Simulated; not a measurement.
# TiPbO3: the cost of one run

Method: DFT PBE, scalar-relativistic, plane waves, PAW.

## 1. The system as given

It takes space group P4mm (No. 99, tetragonal). Conventional cell: a = 3.899 Å, b = 3.899 Å, c = 4.150 Å, α = 90.00°, β = 90.00°, γ = 90.00°. Around Ti (site symmetry 4mm) lie 5 O at 1.76 to 1.98 Å. Pb (site symmetry 4mm) has 8 O at 2.52 to 2.80 Å as nearest neighbours. O (site symmetry 4mm) is surrounded by 1 Ti at 1.76 Å. Around O (site symmetry 2mm) lie 2 Ti at 1.98 Å and 2 Pb at 2.52 Å.

Coordinates:

```cif
data_structure
_symmetry_space_group_name_H-M 'P 1'
_symmetry_Int_Tables_number 1
_cell_length_a 3.8992
_cell_length_b 3.8992
_cell_length_c 4.1499
_cell_angle_alpha 90.000
_cell_angle_beta 90.000
_cell_angle_gamma 90.000
_cell_volume 63.09
loop_
_atom_site_label
_atom_site_type_symbol
_atom_site_fract_x
_atom_site_fract_y
_atom_site_fract_z
_atom_site_occupancy
Ti1 Ti 0.50000 0.50000 0.53820 1
Pb1 Pb 0.00000 0.00000 0.00000 1
O1 O 0.50000 0.50000 0.11300 1
O2 O 0.50000 0.00000 0.61500 1
O3 O 0.00000 0.50000 0.61500 1
```

The structure comes from the Crystallography Open Database.

(A quick probe on a coarse mesh, which set the mesh and smearing, is not shown.)

## 3. The relaxation

input.yaml reads:

```yaml
crystal:
  lattice:
    - [3.8992002826, 0.0, 0.0]
    - [0.0, 3.8992002826, 0.0]
    - [0.0, 0.0, 4.1499003008]
  atoms:
    - { symbol: Ti, position: [0.5, 0.5, 0.5382] }
    - { symbol: Pb, position: [0.0, 0.0, 0.0] }
    - { symbol: O, position: [0.5, 0.5, 0.113] }
    - { symbol: O, position: [0.5, 0.0, 0.615] }
    - { symbol: O, position: [0.0, 0.5, 0.615] }
basis:
  ecutwfc: 420
kpoints:
  mp_grid: { grid: [8, 8, 8] }
hamiltonian:
  xc: pbe
scf:
  occupations: { method: gaussian, width: 0.02 }
output:
  forces: true
  stress: true
  eigenvalues: true
relax:
  adjacent_minimum: "off"
  f_tol: 0.005
  max_steps: 80
  cell: { stress_tol: 0.05 }
```

Started as:

```bash
dft run input.yaml --threads 4 --pin off --max-ram 9216MiB --backend cpu --events-out ev --progress --plain --runs-dir out
```

Q: Estimate wall time and peak memory on 4 threads of Intel Xeon Platinum 8488C (Sapphire Rapids), shared host.

About 56 s, with a peak of 0.57 GiB.
